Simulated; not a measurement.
## Pressure coefficients of SrTe

Space group Pm-3m (No. 221). a = 4.088 Å, b = 4.088 Å, c = 4.088 Å, α = 90.00°, β = 90.00°, γ = 90.00°
```csv
atom,site,symmetry,x,y,z
Sr,1a,m-3m,0.0000,0.0000,0.0000
Te,1b,m-3m,0.5000,0.5000,0.5000
```

The runs use the primitive cell with vectors (4.088, 0.000, 0.000), (0.000, 4.088, 0.000), (0.000, 0.000, 4.088) Å, to which the k mesh refers.

Structure from Materials Project entry mp-10653 (possibly hypothetical), not relaxed further.

No spin–orbit coupling, which matters for the heavy atoms here.

Level of theory: DFT, r2SCAN, all-electron LAPW, scalar-relativistic.

Sampling and basis: a Γ-centred 6×6×6 k mesh, Fermi–Dirac smearing of 0.01 eV, basis error target 0.5 meV/atom, no spin polarisation.

The cell is scaled evenly with fractional coordinates held. Semilocal gaps are too small, but their slopes carry over better.

```json
{"V/V(cell)": "0.9405", "P (GPa)": "2.34", "gap on the k mesh (eV)": "0.815"}
{"V/V(cell)": "0.9700", "P (GPa)": "0.95", "gap on the k mesh (eV)": "0.869"}
{"V/V(cell)": "1.0000", "P (GPa)": "-0.26", "gap on the k mesh (eV)": "0.918"}
{"V/V(cell)": "1.0300", "P (GPa)": "-1.29", "gap on the k mesh (eV)": "0.962"}
```

Q: From the rows at 0.9700 and 1.0300, what is the bulk modulus at the cell's volume?

A: B = −ΔP/Δln V = −[(-1.29) − (0.95)]/0.06002 = 37.3 GPa.

Q: What are the gap's volume deformation potential and pressure coefficient?

A: dEg/dln V = (0.962 − 0.869)/0.06002 = 1.55 eV, and dEg/dP = −(dEg/dln V)/B = -42 meV/GPa: pressure narrows the gap.

Q: Predict the row at V/V(cell) = 1.0600. How far is a linear estimate of P off?

A: P = -2.17 GPa, gap 1.002 eV. The linear estimate P(cell) − B ln(V/V(cell)) = -2.43 GPa misses by 0.26 GPa, since the modulus falls on expansion.

Time and hardware: 5 timed runs behind this (inputs of 2 atoms) took 7.8 to 12 s of wall time each (median 8.3 s), on one thread (processor not recorded). The program was a development build.
